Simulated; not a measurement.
HfTe2:

```
Hf Te
1.0
     3.99240    0.00000    0.00000
    -1.99620    3.45752    0.00000
     0.00000    0.00000    7.03236
Hf Te
1 2
Direct
  0.00000 0.00000 0.00000
  0.66667 0.33333 0.75270
  0.33333 0.66667 0.24730
```

The cell is a database's computed one.

* Program: an electronic-structure code
* Task: single point
* Functional: PBE
* Potentials or basis: built-in PAW
* Cutoff: 420 eV (not typed: the program's choice for these potentials)
* k mesh: 8 × 8 × 4
* Occupations: fermi-dirac, width 0.05 eV
* Spin: no spin polarisation

On this cell: pressure 0.7 GPa; largest force 0.222 eV/Å; band gap on the k mesh none (metal or under the smearing width).

The same run follows on a disturbed copy (atoms moved at random, drawn with an rms of 0.05 Å):

```
Hf Te
1.0
     3.99240    0.00000    0.00000
    -1.99620    3.45752    0.00000
     0.00000    0.00000    7.03236
Hf Te
1 2
Direct
  0.00055 0.00536 0.00277
  0.66977 0.34223 0.74545
  0.32348 0.67180 0.24820
```

Q: What changes?

A: The energy (extrapolated to zero smearing) moves by +2.7 meV/atom; pressure -0.2 GPa; largest force 0.486 eV/Å; band gap on the k mesh none (metal or under the smearing width).

Forces in eV/Å, atoms in the order of the input:
```
Hf  -0.085  0.020 -0.478
Te  -0.067 -0.034  0.269
Te   0.151  0.014  0.209
```

Stress tensor (GPa, compression positive):
```
-0.43 -0.24  0.61
-0.24 -0.33  0.13
 0.61  0.13  0.08
```

Caveats: this functional lacks dispersion, which binds the layers, so the pressure and a relaxed spacing across them are unreliable (some runs).

Of two timed runs behind this (PBE single point; inputs of 3 atoms), the shorter needed 4.5 s of wall time and the longer 40 s, on one thread of Intel Xeon at 2.3 GHz. Launch command: `dft run input.yaml --threads 1 --pin off --max-ram 3584MiB --backend cpu --events-out ev --progress --plain --runs-dir out`. The hosts were shared, and the program was a development build.
